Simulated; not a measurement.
ZnGa2S4: S jump into a vacancy

The calculation used DFT PBEsol, scalar-relativistic, plane waves, PAW. Cutoff 420 eV, Γ-centred 4×4×4 k-points, Gaussian smearing of 0.05 eV. No spin polarisation.

The perfect supercell:

```
Zn Ga S
1.0
    -2.57907    2.57907   -5.33130
    -2.57907    2.57907    5.33130
    10.31626    5.15813    0.00000
Zn Ga S
3 6 12
Direct
  0.16667 0.16667 0.33333
  0.83333 0.83333 0.66667
  0.50000 0.50000 0.00000
  0.08333 0.58333 0.16667
  0.75000 0.25000 0.50000
  0.41667 0.91667 0.83333
  0.58333 0.08333 0.16667
  0.25000 0.75000 0.50000
  0.91667 0.41667 0.83333
  0.19858 0.95811 0.15669
  0.86525 0.62478 0.49003
  0.53192 0.29144 0.82336
  0.11480 0.35528 0.00000
  0.78147 0.02194 0.33333
  0.44813 0.68861 0.66667
  0.70856 0.46808 0.17664
  0.37522 0.13475 0.50997
  0.04189 0.80142 0.84331
  0.64472 0.88520 0.00000
  0.31139 0.55187 0.33333
  0.97806 0.21853 0.66667
```

Atom 13 (S) is removed, leaving a vacancy of charge +2 (uniform background), and atom 19 jumps 3.43 Å into it. The vacancy and the half-way point are each relaxed at fixed cell, keeping their symmetry. The supercell is small.

How high does the half-way point lie?

2.06 eV above the relaxed vacancy, with the jumping atom 0.62 Å off the straight line. This is the barrier if that point is a first-order saddle, which wasn't checked.

Cost: 2 runs of about 50 core-minutes in all, on Arm Neoverse V1 (shared hosts).